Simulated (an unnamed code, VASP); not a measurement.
MgSe: VASP beside the unnamed code

The input INCAR:

```
PREC     = Accurate       # precision mode
ENCUT    = 520            # plane-wave cutoff, eV
EDIFF    = 1E-7           # SCF threshold, eV
ISMEAR   = -1             # smearing method
SIGMA    = 0.05           # smearing width, eV
LREAL    = F              # projectors in reciprocal space
LASPH    = T              # aspherical terms in the spheres
NELM     = 60             # most SCF steps
ALGO     = Normal         # electronic algorithm
ISIF     = 2              # what is computed and relaxed
LWAVE    = F              # write WAVECAR
LCHARG   = F              # write CHGCAR
GGA      = PE             # functional
NBANDS   = 16             # bands
```

The input KPOINTS:

```
regular mesh
0
Gamma
  7 7 4
```

The input POSCAR:

```
MgSe
1.0
    4.2770192051      0.0000000000      0.0000000000
   -2.1385096026      3.7040072841      0.0000000000
    0.0000000000      0.0000000000      6.9064217727
Se Mg
2 2
Direct
    0.3333333333      0.6666666667      0.3766877600
    0.6666666667      0.3333333333      0.8766877600
    0.3333333333      0.6666666667      0.9983122400
    0.6666666667      0.3333333333      0.4983122400
```

The input input.yaml:

```yaml
crystal:
  lattice:
    - [4.2770192051, 0.0, 0.0]
    - [-2.1385096026, 3.7040072841, 0.0]
    - [0.0, 0.0, 6.9064217727]
  atoms:
    - { symbol: Se, position: [0.3333333333, 0.6666666667, 0.37668776] }
    - { symbol: Se, position: [0.6666666667, 0.3333333333, 0.87668776] }
    - { symbol: Mg, position: [0.3333333333, 0.6666666667, 0.99831224] }
    - { symbol: Mg, position: [0.6666666667, 0.3333333333, 0.49831224] }
hamiltonian:
  xc: pbe
  pseudopotentials: { kind: paw }
kpoints:
  mp_grid: { grid: [7, 7, 4] }
scf:
  occupations: { method: fermi_dirac, width: 0.05 }
output:
  forces: true
  stress: true
  eigenvalues: true
```

Change from the starting cell: volume scaled by 1.04.

Alike in both runs: task single point; functional PBE; k mesh 7 × 7 × 4; occupations fermi-dirac, width 0.05 eV; no spin polarisation.

```csv
,VASP,unnamed code
version,VASP 6.6.1,unnamed code
potentials or method,"VASP PAW PBE potentials, release 64 (Se, Mg)",unnamed-code PAW
plane-wave cutoff (eV),520,420
valence electrons in the cell,16,52
```

```tsv
	VASP	unnamed code	unnamed code less VASP
gap on the k mesh at the Fermi level (eV)	2.49	2.50	+0.008
least direct gap on the mesh (eV)	2.49	2.50	+0.008
pressure (GPa)	-0.7	-0.7	+0.06
rms of the force components (eV/Å)	0.004	0.004	+0.0003
```

Atom by atom the forces differ by 0.000 eV/Å (rms over components). The two sets of potentials don't hold the same shells in valence.

Caveats: odd divisions of the mesh miss points on the zone boundary, where band edges often lie, so the gap on the mesh can be too wide (unnamed code).

How long it took:

- unnamed code: 2.8 s of wall time on 2 threads of an Arm Neoverse V2, started by `dft run input.yaml --threads 2 --pin off --max-ram 5120MiB --backend cpu --events-out ev --progress --plain --runs-dir out`.

Each time is that of a single run on a host shared with other jobs, which can slow it. A run may also have computed things that aren't shown. The unnamed code was a development build.
